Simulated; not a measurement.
Runs of the program on MoP. The structure is hexagonal, space group P-6m2 (No. 187). The conventional cell has a = 3.223 Å, b = 3.223 Å, c = 3.191 Å, α = 90.00°, β = 90.00°, γ = 120.00°. Mo (site symmetry -6m2) has 6 P at 2.45 Å as nearest neighbours. Around P (site symmetry -6m2) lie 6 Mo at 2.45 Å.

```tsv
task	level	cell	k mesh	cutoff (eV)	pressure (GPa)
relaxation of cell and atoms	RPBE	relaxed	10 × 10 × 8	-	0.0
band structure	revPBE	as given	10 × 10 × 8	254	(a)
band structure	r2SCAN	as given	10 × 10 × 8	254	0.7
elastic constants	LDA	as given	7 × 7 × 6	273	-7.2
```

Alike in all rows: potentials or basis all-electron LAPW, scalar-relativistic; no spin polarisation; smearing fermi-dirac 0.05 eV; basis error allowed 0.001 eV/atom.

Question: Fill in the values left out.

Answer: (a) 4.7.

Caveats: the k mesh is thin for a metal, which can move the energy by tens of meV per atom (some runs); a metal's response needs a denser mesh (some runs); the cell is more than 3 GPa from zero pressure, which shifts response properties (some runs); elastic constants of metals need much finer meshes, so these are rough (some runs).

Runs at the PBE level aren't shown here.

Wall time of the runs with 2 atoms in the input: revPBE band structure, 25 s; r2SCAN band structure, 27 s; RPBE cell relaxation, 62 s; LDA elastic-constant run, 3.8 min. They ran on one thread of Arm Neoverse V1. This isn't a like-for-like benchmark. The hosts were shared with other jobs. The program was a development build.
